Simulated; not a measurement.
# YAu: moving Au off its site

YAu, Pm-3m, a = 3.559 Å (as given, not relaxed at this level: -0.6 GPa). The structure is a COD entry; whether it is the stable form wasn't checked. The program: PBEsol, PAW, 420 eV, Γ-centred 14×14×14 mesh on 2 atoms, Gaussian smearing 0.15 eV; no spin polarisation.

```
Y Au
1.0
     3.55900    0.00000    0.00000
     0.00000    3.55900    0.00000
     0.00000    0.00000    3.55900
Y Au
1 1
Direct
  0.50000 0.50000 0.50000
  0.00000 0.00000 0.00000
```

Atom 2 (Au) moves by x along the unit vector (0.577, 0.577, 0.577), with its periodic images; all else is held. y is the free energy of the cell over the start, F the force along the path summed over the moved atoms. Symmetry makes y even in x.

| x (Å) | y (meV) | F (eV/Å) |
| --- | --- | --- |
| -0.3000 | ? | ? |
| -0.1500 | 26.5 | 0.36 |
| 0.0000 | 0.0 | 0.00 |
| 0.0375 | 1.6 | -0.09 |
| 0.0750 | 6.5 | -0.17 |
| 0.1125 | 14.7 | -0.27 |
| 0.1875 | 42.2 | -0.47 |
| 0.2250 | 62.2 | -0.59 |
| 0.2625 | 87.0 | -0.73 |

Task: Fit y = c2 x² + c4 x⁴ to the energies of the other rows, give the force constant, and predict energy and force of the missing row.

Result: Least squares on the rows shown. y = 1137 x² + 1826 x⁴. The force constant is 2 c2 = 2.27 eV/Å² (for all images moving together, not for a lone atom). With two atoms in a cubic cell this is the optical mode at Γ (in a metal it hangs on mesh and smearing): ω = 521.5 √(2 c2/μ) = 100 cm⁻¹ for μ = 61.26 u. The force −dy/dx at the missing row is 0.88 eV/Å (computed 0.89). At x = -0.3000 the fit asked for gives 117.1 meV. The run gave 117.2 meV, so the fit is 0.1 meV too low, a small miss on the scale of the series.

Spin–orbit coupling is left out, which can shift energies with elements as heavy as these.

Cost: 9 of the runs behind this (PBEsol single point; inputs of 2 atoms) took 6.7 to 29 s of wall time each (median 19 s), on one thread of Arm Neoverse V1. Launch command: `dft run input.yaml --threads 1 --pin off --max-ram 2560MiB --backend cpu --events-out ev --progress --plain --runs-dir out`. The hosts were shared, and the program was a development build.
